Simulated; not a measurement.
**ZnSiP2: where the heat goes in a short trajectory**

Level of theory: DFT PBE, scalar-relativistic, plane waves, PAW. The runs took a 420 eV cutoff, a shifted (0.5, 0.5, 0.5 steps) 2×2×2 mesh and Fermi–Dirac smearing (0.02 eV). The mesh is coarse. No spin polarisation.

16 atoms start on the lattice sites below (V = 302.0 Å³, 1.00 times the source cell's; static pressure 2.20 GPa, largest force component 0.10 eV/Å) with velocities drawn for 200 K; Langevin thermostat aiming at the same temperature, fixed cell, 46 steps of 6 fs.

```
Zn Si P
1.0
     2.68670    2.68670   -5.23003
     2.68670    2.68670    5.23003
     5.37341   -5.37341    0.00000
Zn Si P
4 4 8
Direct
  0.00000 0.00000 0.00000
  0.50000 0.50000 0.50000
  0.00000 0.50000 0.75000
  0.50000 0.00000 0.25000
  0.50000 0.50000 0.00000
  0.00000 0.00000 0.50000
  0.00000 0.50000 0.25000
  0.50000 0.00000 0.75000
  0.13365 0.38365 0.00865
  0.63365 0.88365 0.50865
  0.61635 0.86635 0.99135
  0.11635 0.36635 0.49135
  0.61635 0.36635 0.75865
  0.11635 0.86635 0.25865
  0.63365 0.38365 0.24135
  0.13365 0.88365 0.74135
```

```csv
t (fs),T (K),kinetic energy (meV/atom),potential energy over the first frame (meV/atom),P with the kinetic part (GPa)
0.0,188,24.2,0.0,2.33
18.0,108,13.9,14.4,2.35
36.0,168,21.7,12.3,2.30
54.0,125,16.1,22.6,2.37
72.0,164,21.2,26.2,2.26
90.0,158,20.5,29.3,2.35
108.0,210,27.2,25.5,2.38
126.0,165,21.4,35.2,2.60
144.0,215,27.8,30.0,2.63
162.0,258,33.3,19.1,2.53
180.0,179,23.1,29.3,2.66
198.0,245,31.6,21.6,2.72
216.0,205,26.5,24.5,2.78
234.0,179,23.1,24.1,2.55
252.0,216,28.0,20.2,2.24
270.0,266,34.4,18.0,2.39
```

T counts 3N degrees of freedom. Means over every step of the second half, not only the rows shown: T = 221 K, kinetic energy 28.5 meV/atom, potential energy 23.4 meV/atom, P = 2.57 GPa.

Task: Does the potential energy follow equipartition for harmonic vibrations?

Result: In a harmonic crystal each vibration holds as much potential as kinetic energy on average; T is counted on all 3N degrees of freedom here, and the thermostat also drives the centre of mass, which has no potential energy, so the share is (N − 1)/N of the kinetic energy, 26.8 meV/atom. The run has 23.4, a ratio of 0.88. That is near one, as for a crystal vibrating about its sites. The time step adds a little: a Verlet scheme lowers a mode's mean kinetic energy against its potential energy by the factor 1 − (ωΔt)²/4. So short a run gives a rough mean.

Task: Split the rise of pressure into the kinetic part and the rest. Can a thermal Grüneisen parameter be estimated?

Result: The program counts the kinetic part as N k_B T/V = 0.16 GPa. The pressure lies 0.37 GPa over the static one in all, so the forces add 0.21 GPa. For a harmonic mode with ω ∝ V^(−γ) and an amplitude that scales with the cell, the forces add (2γ − 2/3)U/V, which needs no equipartition; when U equals the kinetic energy K, this and the kinetic part 2K/(3V) sum to the Mie–Grüneisen γE_th/V. With U = N × 23.4 meV, γ = 1/3 + V ΔP_forces/(2U) = 0.86, for harmonic vibrations a mean over the modes weighted by their potential energy, for uniform scaling of the cell (in a layered or otherwise anisotropic crystal this differs from γ under hydrostatic pressure). Most solids fall between 1 and 3, and tetrahedral, framework and layered ones often lower; anharmonic motion and pressure swings in a cell of 16 atoms make this value uncertain by tenths or more. The mean pressure differs by 0.1 GPa between the two halves of this window, worth 0.4 in γ, so slow motion isn't averaged out and the value is a rough guess.

Wall-clock times with 16 atoms in the input: PBE single point, 2.7 s; PBE dynamics run, 90 s. They ran on 4 threads (processor not recorded). Launch command: `dft run input.yaml --threads 4 --pin off --max-ram 5120MiB --backend cpu --events-out ev --progress --plain --runs-dir out`. The times give a sense of scale, and aren't a controlled comparison. The program was a development build.
